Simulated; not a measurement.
# LiNbO₃: do the settings matter for the field gradients?

This input was run with an electronic-structure code:

```yaml
crystal:
  lattice:
    - [2.5689010133, 1.4831556916, 4.49957]
    - [-2.5689010133, 1.4831556916, 4.49957]
    - [0.0, -2.9663113832, 4.49957]
  atoms:
    - { symbol: Li, position: [0.75, 0.75, 0.75] }
    - { symbol: Li, position: [0.25, 0.25, 0.25] }
    - { symbol: Nb, position: [0.5, 0.5, 0.5] }
    - { symbol: Nb, position: [0.0, 0.0, 0.0] }
    - { symbol: O, position: [0.62435, 0.87565, 0.25] }
    - { symbol: O, position: [0.25, 0.62435, 0.87565] }
    - { symbol: O, position: [0.87565, 0.25, 0.62435] }
    - { symbol: O, position: [0.75, 0.37565, 0.12435] }
    - { symbol: O, position: [0.37565, 0.12435, 0.75] }
    - { symbol: O, position: [0.12435, 0.75, 0.37565] }
kpoints:
  mp_grid: { grid: [7, 7, 7] }
scf:
  occupations: { method: methfessel_paxton, width: 0.05 }
hamiltonian:
  xc: pbe
  pseudopotentials: { kind: paw }
output:
  forces: true
  stress: true
  populations: true
  efg:
    quadrupole_moments_barn: { Li: -0.0401, Nb: -0.32, O: -0.02558 }
    contact_densities: true
total_charge: 1
```

It converged. Of its output the block on the nuclei alone is shown, without the SCF iterations, energies, forces and stress (one atom of each set):

```
--- PAW observables at the nuclei: V_zz in 10²¹ V/m², potentials from the cell's mean, atoms counted from 1 ---
  atom   1  Li V_zz =    +0.224843   η = 0.0000   by run symmetry: allowed   C_q = -0.2180 MHz
            electrostatic potential = -173.244724 V   contact ρ = 94.477243 e/Å³
  atom   3  Nb V_zz =    +0.360385   η = 0.0000   by run symmetry: allowed   C_q = -2.7885 MHz
            electrostatic potential = -6133.332829 V   contact ρ = 540936.412177 e/Å³
  atom   5  O  V_zz =    +2.357512   η = 0.1707   by run symmetry: allowed   C_q = -1.4582 MHz
            electrostatic potential = -624.281087 V   contact ρ = 2158.093915 e/Å³
```

Q: Can these gradients be trusted, and how do they compare with a run on standard settings?

A: Only as results of these settings. Against the standard input the change is `scf.occupations.method`: fermi_dirac → methfessel_paxton; `scf.occupations.width`: 0.02 → 0.05; `total_charge`: not typed → 1. A site carries the number of its first atom; V_zz in 10²¹ V/m².

| site | V_zz standard | η standard | V_zz here | η here |
| --- | --- | --- | --- | --- |
| Li | 0.27 | 0.00 | 0.22 | 0.00 |
| Nb | 0.047 | 0.00 | 0.36 | 0.00 |
| O | 0.66 | 0.68 | 2.36 | 0.17 |

The largest change of V_zz along a kept axis is on Nb, from 0.047 to 0.36. The whole tensor moves most on O, by 2.46 along its most changed direction. On O the largest principal value lies along another axis in the second run, so the two V_zz can't be compared directly. The changed cell holds a charge of +1 on a uniform background, so it isn't the neutral crystal. It has an odd number of electrons and no spin polarisation, so the extra carrier is shared by both spins and spread out, where a real one carries spin and can localise. The gap no longer holds the Fermi energy in the changed run, so its gradients also hang on the k-mesh and the smearing. SCF iterations: 6 and 8.

On the reference run: At this cell the PBE pressure is 10 GPa, so with PBE the cell would grow if it were relaxed. The entry's cell may itself be off. The values hang on the deposited positions: relaxing the atoms moves V_zz on Nb from 0.047 to 0.22. This high-symmetry form of LiNbO3 is unstable when cold, to polar shifts of Li and Nb. The symmetry of the cell holds that distortion back, wholly or in part, and it would change the field gradients, the more the larger the distortion. Without spin–orbit coupling (the program notes it for Nb) the gradients can shift by some per cent, and by up to a factor of two, as the program warns. With these PAW files V_zz is typically within 2 to 3 % of all-electron values, but misses above 10 % occur on Li.

Timing: 3 timed runs behind this (inputs of 10 atoms) took 5 to 8.9 s of wall time each, on 4 threads of Arm Neoverse V1. Launch command: `dft run input.yaml --threads 4 --pin off --max-ram 8192MiB --backend cpu --events-out ev --progress --plain --runs-dir out`. The hosts were shared, and the program was a development build.
